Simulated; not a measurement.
K2S:

```
K S
1.0
     0.00000    3.70694    3.70694
     3.70694    0.00000    3.70694
     3.70694    3.70694    0.00000
K S
2 1
Direct
  0.25000 0.25000 0.25000
  0.75000 0.75000 0.75000
  0.00000 0.00000 0.00000
```

The cell is a database's computed one.

Base run:

| Item | Value |
| --- | --- |
| Program | unnamed code |
| Functional | PBEsol |
| Potentials or basis | all-electron LAPW, scalar-relativistic |
| Cutoff | 119 eV (chosen from the basis error) |
| Basis error allowed | 0.002 eV/atom |
| k mesh | 6 × 6 × 6 |
| Occupations | fermi-dirac, width 0.05 eV |
| Spin | no spin polarisation |

Its results: band gap on the k mesh 2.27 eV, indirect (least direct gap 2.47 eV); pressure -0.6 GPa.

Question: The run is repeated on the same cell with these changes: functional from PBEsol to PBE. What comes out?

Answer: Band gap on the k mesh 2.37 eV, indirect (least direct gap 2.56 eV); pressure 0.4 GPa.

PBE binds less tightly than PBEsol, so the same cell stands under more pressure.

Wall time of the runs with 3 atoms in the input: PBE band structure, 4.7 s; PBEsol band structure, 5 s. They ran on 2 threads of Intel Xeon Platinum 8375C (Ice Lake). This isn't a like-for-like benchmark. The hosts were shared, and the program was a development build.
